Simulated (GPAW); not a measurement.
Runs of GPAW 26.7.0 on C. It takes space group P6_3/mmc (No. 194, hexagonal). The conventional cell has a = 2.522 Å, b = 2.522 Å, c = 8.237 Å, α = 90.00°, β = 90.00°, γ = 120.00°. Around C (site symmetry 3m) lie 4 C at 1.54 Å. C (site symmetry 3m) is surrounded by 4 C at 1.54 Å. This is a hexagonal form of diamond, not graphite.

| task | level | potentials or basis | cell | band path | band points | optimizer | fmax | max steps | gap on the mesh (eV) | pressure (GPa) | relaxed volume (Å³/atom) | largest force (eV/Å) |
| --- | --- | --- | --- | --- | --- | --- | --- | --- | --- | --- | --- | --- |
| band structure | revPBE | the program's PAW data sets (release 1.2.1) made for this functional, pw | as given | GMKGALHA,LM,KH | 60 | - | - | - | (a) | 6.6 | - | (b) |
| relaxation of cell and atoms | SCAN | GPAW PAW data sets (gpaw-data 1.2.1), pw | relaxed | - | - | BFGS | 0.05 eV/Å | 100 | 4.99 | 0.2 | 5.60 | 0.01 |
| relaxation of cell and atoms | revPBE+D3 | the program's PAW data sets (release 1.2.1) made for this functional, pw | relaxed | - | - | BFGS | 0.01 eV/Å | 40 | 4.53 | -0.1 | 5.70 | - |
| band structure | vdW-DF2 | GPAW PAW data sets (gpaw-data 1.2.1), pw | as given | GMKGALHA,LM,KH | 80 | - | - | - | 4.99 | - | - | 0.36 |
| relaxation of cell and atoms | BLYP+D3 | PAW data sets generated in the run's folder for this functional, pw | relaxed | - | - | BFGS | 0.05 eV/Å | 40 | 4.85 | -0.2 | 5.76 | 0.01 |

Alike in all rows: no spin polarisation; k mesh 7 × 7 × 2; cutoff (eV) 800; smearing fermi-dirac 0.05 eV.

Problem. Estimate the missing entries.

Solution. (a) 4.41; (b) 0.33.

Caveats: the real-space grid changes only in steps as the cell moves (some runs); an odd mesh through Γ misses points on the zone boundary, where band edges often lie (some runs); the PAW data sets were made with another functional, which shifts forces and pressure a little (some runs).

Runs at the PBE level aren't shown here.

Wall time of the runs with 8 atoms in the input: revPBE band structure, 83 s; BLYP+D3 cell relaxation, 1.8 min; revPBE+D3 cell relaxation, 2.2 min; vdW-DF2 band structure, 2.2 min; SCAN cell relaxation, 13 min. They ran on one thread of Arm Neoverse V1 or Arm Neoverse V2. The times give a sense of scale, and aren't a controlled comparison. The hosts were shared with other jobs.
